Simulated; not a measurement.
A 3-atom cell of ZnCl2 started from a crystallographic database, relaxed with r2SCAN+rVV10: 10 runs in a plane-wave code, each a construction of maximally localised Wannier functions. The symmetry is R-3m (No. 166, trigonal); a = 3.535 Å, c = 17.427 Å in the conventional setting, 20.95 Å³ an atom. Zn has 6 Cl at 2.45 Å; Cl has 3 Zn at 2.45 Å. No spin polarisation and no zero-point or thermal motion.

```xyz
3
Lattice="1.7673 1.0203 5.8091 -1.7673 1.0203 5.8091 0.0000 -2.0407 5.8091" Properties=species:S:1:pos:R:3 pbc="T T T"
Zn    0.0000    0.0000    0.0000
Cl    0.0000    0.0000    4.4461
Cl    0.0000    0.0000   12.9812
```

Windows count from the top of the filled bands; a dash means that no such window was set (without an outer window there is no disentanglement). Rows marked drawn have settings drawn at random (some not listed).

| functional | SCF mesh | trial orbitals | functions | mesh | window (eV) | frozen (eV) | settings | Ω total (Å²) | Ω invariant (Å²) | largest spread (Å²) | least projectability | interpolation miss of the model's filled bands (eV, to the nearest computed level) |
| --- | --- | --- | --- | --- | --- | --- | --- | --- | --- | --- | --- | --- |
| PBE | 6×6×6 | Cl s, Cl p | 8 | 6×6×6 | – | – | chosen | 12.79 | 11.81 | 1.63 | 0.53 | 0.011 |
| PBE | 6×6×6 | Cl s, Cl p | 8 | 4×4×4 | – | – | chosen | 11.85 | 10.78 | 1.50 | 0.53 | 0.060 |
| PBE | 6×6×6 | Cl s, Cl p | 8 | 8×8×8 | – | – | chosen | 13.16 | 12.23 | 1.68 | 0.53 | 0.004 |
| PBE | 6×6×6 | Zn d, Cl p | 11 | 6×6×6 | – | – | drawn | 10.27 | 10.09 | 1.43 | 0.83 | 0.011 |
| PBE | 6×6×6 | Zn d | 5 | 6×6×6 | – | – | chosen | 6.39 | 6.15 | 1.34 | 0.58 | 0.009 |
| r2SCAN | 6×6×6 | Cl s, Cl p | 8 | 6×6×6 | – | – | chosen | 12.33 | 11.35 | 1.57 | 0.56 | 0.009 |
| HSE06 | 6×6×6 | Cl p | 6 | 6×6×6 | – | – | chosen | 9.97 | 9.90 | 1.66 | 0.81 | – |

**Question.** Estimate from these rows what the further settings give.

| functional | SCF mesh | trial orbitals | functions | mesh | window (eV) | frozen (eV) | settings |
| --- | --- | --- | --- | --- | --- | --- | --- |
| r2SCAN | 6×6×6 | Zn d | 5 | 6×6×6 | – | – | chosen |
| PBE | 6×6×6 | Cl p | 6 | 6×6×6 | – | – | chosen |
| HSE06 | 6×6×6 | Cl s, Cl p | 8 | 6×6×6 | – | – | chosen |

**Answer.**
```tsv
functional	SCF mesh	trial orbitals	functions	mesh	window (eV)	frozen (eV)	settings	Ω total (Å²)	Ω invariant (Å²)	largest spread (Å²)	least projectability	interpolation miss of the model's filled bands (eV, to the nearest computed level)
r2SCAN	6×6×6	Zn d	5	6×6×6	–	–	chosen	6.09	5.88	1.24	0.61	0.007
PBE	6×6×6	Cl p	6	6×6×6	–	–	chosen	12.85	12.65	2.14	0.53	0.012
HSE06	6×6×6	Cl s, Cl p	8	6×6×6	–	–	chosen	9.80	8.80	1.23	0.81	–
```

For Cl s, Cl p with PBE the spread goes 11.85 Å² (4×4×4), 12.79 Å² (6×6×6), 13.16 Å² (8×8×8): finite differences on a coarse mesh understate it.

Cost: 10 timed runs behind this (inputs of 3 atoms) needed 3 s to 9.2 min of wall time each (median 5.6 s), on 4 threads of Arm Neoverse N1. Launch command: `dft run input.yaml --threads 4 --pin off --max-ram 3686MiB --backend cpu --events-out ev --progress --plain --runs-dir out`. The hosts were shared with other jobs. The program was a development build.
